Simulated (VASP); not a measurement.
A run of VASP 6.6.1:

Contents of INCAR:

```
  ALGO = Normal
  EDIFF = 1E-6
  ENCUT = 520
  GGA = PS
  ISIF = 2
  ISMEAR = 0
  ISPIN = 2
  LASPH = T
  LCHARG = F
  LMAXMIX = 4
  LORBIT = 11
  LREAL = Auto
  LWAVE = F
  MAGMOM = 0 0 0 0 0 0 0 0 0 0 0 0 0 0 0 0 1
  NBANDS = 56
  NELM = 150
  PREC = Accurate
  SIGMA = 0.02
```

The input KPOINTS:

```
k-points
0
Gamma
  2 2 2
```

Contents of POSCAR:

```
Mg8CuO8
1.0
    0.0000000000      3.9910000000      3.9910000000
    3.9910000000      0.0000000000      3.9910000000
    3.9910000000      3.9910000000      0.0000000000
Mg O Cu
8 8 1
Direct
   -0.0009097043      0.0007308794      0.0004072631
   -0.0008698187      0.0007608872      0.4993797905
   -0.0525864457      0.5183799662      0.0168723217
   -0.0007947981      0.5014572868      0.4994526454
    0.5165689886     -0.0506826585      0.0168317816
    0.5002223187      0.0007101262      0.4993193892
    0.5165518962      0.5183187728      0.0168132934
    0.5165828081      0.5183449590      0.4477708270
    0.2396743458      0.2409406035      0.2791936751
    0.2396054273      0.2408801342      0.7397928898
    0.2373127561      0.7549691563      0.2536499483
    0.2395336638      0.7807180958      0.7397162670
    0.7533479710      0.2390424413      0.2535956709
    0.7788517814      0.2409953110      0.7399090726
    0.7533908539      0.7549557538      0.2536402560
    0.7533979816      0.7549682007      0.7375665551
    0.3741508743      0.3761469841      0.8745542533
```

Potentials or basis: VASP PAW PBE potentials, release 64 (Mg, O, Cu).

Launch:

```console
$ cat potpaw_PBE.64/Mg/POTCAR potpaw_PBE.64/O/POTCAR potpaw_PBE.64/Cu/POTCAR > POTCAR
$ mpirun -np 1 vasp_std > vasp.out
```

Hardware: 1 thread of Intel(R) Xeon(R) 6975P-C (Granite Rapids) (shared host).

**Question.** How long does it take, and how much memory?

**Answer.** Run time: 2.2 min on 1 thread of Intel(R) Xeon(R) 6975P-C (Granite Rapids) (shared host), peak memory 0.35 GiB. Counts: scf iterations 15, k points 8.
